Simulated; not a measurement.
## Ta₃N₅: Field gradients at the nuclei

The cell is a refined structure from the COD, atoms as given.

Space group Cmcm (No. 63); a = 3.8862, b = 10.2118, c = 10.2624 Å.

```
site  Wyckoff  site symmetry       x       y       z
 Ta1       4c            m2m  0.5000  0.6971  0.2500
 Ta3       8f            m..  0.5000  0.6345  0.5591
  N7       4c            m2m  0.5000  0.2632  0.2500
  N9       8f            m..  0.5000  0.5470  0.1195
 N13       8f            m..  0.5000  0.8086  0.0738
```

One atom of each set is listed; the run and its k-mesh use a cell of 16 atoms with edges of 5.46, 5.46, 10.26 Å.

The numbers come from a DFT calculation (PBE, plane waves and PAW, scalar-relativistic, 420 eV cutoff, Γ-centred 8×8×3 k-points, Fermi–Dirac smearing 0.02 eV).

Conventions: |V_zz| ≥ |V_yy| ≥ |V_xx|, η = (V_xx − V_yy)/V_zz, C_Q = eQV_zz/h. ν_Q = 3|C_Q|/[2I(2I − 1)].

¹⁸¹Ta: I = 7/2, Q = 3170 mb; ¹⁴N: I = 1, Q = 20.44 mb. Q values from Pyykkö, Mol. Phys. 116, 1328 (2018).

(1) Which values are expected at the nuclei?

## Answers

(1) 

| site | atoms | first shell | C_Q (MHz) | η | ν_Q (MHz) |
| --- | --- | --- | --- | --- | --- |
| Ta1 | 2 | 6 N at 2.04–2.14 Å | -766 | 0.20 | 54.7 |
| Ta3 | 4 | 6 N at 1.96–2.24 Å | 736 | 0.54 | 52.6 |
| N7 | 2 | 4 Ta at 2.06–2.22 Å | 0.394 | 0.10 | 0.591 |
| N9 | 4 | 3 Ta at 1.96–2.04 Å | -1.19 | 0.87 | 1.78 |
| N13 | 4 | 4 Ta at 2.03–2.24 Å | 0.334 | 0.12 | 0.502 |

At this cell the PBE pressure is 5 GPa, so with PBE the cell would grow if it were relaxed. Without spin–orbit coupling the gradients at and beside Ta can be off by some per cent, at some sites by more. With these PAW files V_zz is typically within 2 to 3 % of all-electron values, but misses above 10 % occur on Ta.

The run took 14 s of wall time (52 s of CPU time) and 1 GiB at its peak, on 4 threads of Arm Neoverse V2 (aarch64; 8 cores open to the job, memory cap 8.0 GiB, no GPU), a shared host with a load of 0.2 a core.
